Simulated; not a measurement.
A run of the program is set up as follows.

input.yaml

```yaml
crystal:
  lattice:
    - [4.6967320623, 0.0, 0.0]
    - [0.0, 4.27080391, 0.0]
    - [-2.0292980619, 0.0, 8.7693030101]
  atoms:
    - { symbol: Sb, position: [0.9500104, 0.75, 0.38302829] }
    - { symbol: Sb, position: [0.0499896, 0.25, 0.61697171] }
    - { symbol: Sb, position: [0.19960833, 0.75, 0.98052686] }
    - { symbol: Sb, position: [0.80039167, 0.25, 0.01947314] }
    - { symbol: Ca, position: [0.59071235, 0.75, 0.71221754] }
    - { symbol: Ca, position: [0.40928765, 0.25, 0.28778246] }
hamiltonian:
  xc: pbesol
  pseudopotentials: { kind: paw }
kpoints:
  mp_grid: { grid: [6, 6, 3] }
  band_path:
    path:
      - [[0.0, 0.0, 0.0], [0.0, 0.0, 0.5], [-0.4648051293, 0.0, 0.7008264758], [-0.5, 0.0, 0.5], [-0.5, 0.5, 0.5], [-0.5351948707, 0.5, 0.2991735242], [-0.5, 0.5, 0.0], [-0.5, 0.0, 0.0], [-0.5351948707, 0.0, 0.2991735242]]
      - [[-0.4648051293, 0.5, 0.7008264758], [0.0, 0.5, 0.5], [0.0, 0.5, 0.0]]
      - [[0.0, 0.0, 0.5], [0.0, 0.5, 0.5]]
    npoints: 14
scf:
  occupations: { method: fermi_dirac, width: 0.05 }
  n_extra_bands: 15
output:
  forces: true
  stress: true
  eigenvalues: true
  fatbands: false
```

Potentials or basis: built-in PAW.

Run with:

```bash
$ dft run input.yaml --threads 2 --pin off --max-ram 5632MiB --backend cpu --events-out ev --progress --plain --runs-dir out
```

**Question.** What does it give for the largest force?

**Answer.** 0.270 eV/Å.

**Question.** What does it give for the pressure?

**Answer.** -2.0 GPa.

Stress tensor (GPa, compression positive):
```
-1.73  0.00 -0.11
 0.00 -1.88  0.00
-0.11  0.00 -2.30
```

Caveat: spin-orbit coupling is left out, which moves the levels of the heavy elements; the PAW data sets come from PBE, with cores solved anew for the run's functional, which leaves a small shift of forces and pressure.

The PBEsol band structure behind this (6 atoms in its input) took 36 s on 2 threads of Arm Neoverse V2, with a peak memory of 0.88 GiB. The host was shared with other jobs. The program was a development build.
